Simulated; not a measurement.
## Al2O3: a faulty run and its cure

The input below was meant for crystalline Al2O3, with PBE, plane waves and PAW.

```yaml
crystal:
  lattice:
    - [2.3988000139, 1.3849478338, 4.4627087]
    - [-2.3988000139, 1.3849478338, 4.4627087]
    - [0.0, -2.7698956675, 4.4627087]
  atoms:
    - { symbol: Al, position: [0.0, 0.0, 0.0] }
    - { symbol: Al, position: [0.5, 0.5, 0.5] }
    - { symbol: Al, position: [0.69319815, 0.69319815, 0.69319815] }
    - { symbol: Al, position: [0.30680185, 0.30680185, 0.30680185] }
    - { symbol: O, position: [0.39603771, 0.10797252, 0.72036147] }
    - { symbol: O, position: [0.89202748, 0.27963853, 0.60396229] }
    - { symbol: O, position: [0.27963853, 0.60396229, 0.89202748] }
    - { symbol: O, position: [0.72036147, 0.39603771, 0.10797252] }
    - { symbol: O, position: [0.10797252, 0.72036147, 0.39603771] }
    - { symbol: O, position: [0.60396229, 0.89202748, 0.27963853] }
basis:
  ecutwfc: 420
kpoints:
  mp_grid: { grid: [6, 6, 6] }
hamiltonian:
  xc: pbe
scf:
  occupations: { method: gaussian, width: 0.02 }
  max_iter: 12
  convergence: { dr2_threshold: "1e-19 eV" }
output:
  forces: true
  stress: true
  eigenvalues: true
```

Command:

```bash
dft run input.yaml --threads 2 --pin off --max-ram 5120MiB --backend cpu --events-out ev --progress --plain --runs-dir out
```

The program printed (HF is the Harris–Foulkes energy, dr2 the density residual in eV):

```text
Pseudopotential: Al, paw, valence charge 3, recommended cutoff 420 eV (normal)
Pseudopotential: O, paw, valence charge 6, recommended cutoff 420 eV (normal)
Crystal: 10 atoms, lattice volume = 88.956 Å³
Basis set: ecut = 420 eV, 1725 PW (Γ), exchange–correlation on 72×72×72 points (8 copies of the dense FFT grid, shifted against one another)
Bands: 34, of which v1, the nominal top of the filled ones, is band 24 counted from 1 (23 counted from 0)
Symmetry: 6 space group operations
Space group: R-3 (ITA 148), of the structure as read, at distance tolerance 4.5e-5 Å
k-points: 40 of 216
Initial density: superposition of atomic densities, corrected by the library's trained network
SCF iter   1: HF=-5568.889796 eV  Δρ=2.18e-3  dr2=2.40e-3
SCF iter   2: HF=-5568.890727 eV  Δρ=1.16e-3  dr2=6.60e-4
SCF iter   3: HF=-5568.891240 eV  Δρ=2.13e-4  dr2=3.03e-5
automatic band count: iteration 3 solves 33 bands in place of 34: the levels show a gap, and the empty bands left out lie too high to hold charge; the band table lists the bands solved (type scf.n_extra_bands for more)
SCF iter   4: HF=-5568.891267 eV  Δρ=7.58e-5  dr2=4.08e-6
   ...
SCF iter  10: HF=-5568.891269 eV  Δρ=6.72e-9  dr2=3.11e-14
SCF iter  11: HF=-5568.891269 eV  Δρ=7.91e-10  dr2=4.27e-16
SCF iter  12: HF=-5568.891269 eV  Δρ=1.29e-10  dr2=8.17e-18
automatic band count: iteration 12 solves 34 bands in place of 33: the SCF can't look for a level among the bands left out, or has no iteration left to take one in, so it keeps every band
Error: did not converge after 12 iterations: dr2 = 8.17e-18 (threshold 1.00e-19), under the density mixer `msr1`, which `scf.mixing.algorithm: auto` chose by the deck's other keys (type `scf.mixing.algorithm: msr1` to keep it); raise `scf.max_iter`, which need not help a stalled SCF …
```

Question: What is wrong, and how is it cured?

Answer: The fault is an SCF threshold too tight for the iterations allowed. The residual can't fall so far within the iterations allowed. The cure is the default threshold.

The change to the input:

```diff
 scf:
-  max_iter: 12
-  convergence: { dr2_threshold: "1e-19 eV" }
```

With the mended input the run converges and gives a pressure of 8.02 GPa, a largest force of 0.249 eV/Å, a gap on the mesh of 6.07 eV.

The mended run took 7.8 s on 2 threads of Intel(R) Xeon(R) Processor @ 2.50GHz (Skylake/Cascade Lake), with other jobs on the host, peak memory 0.43 GiB.

This form isn't the usual stable structure of the compound.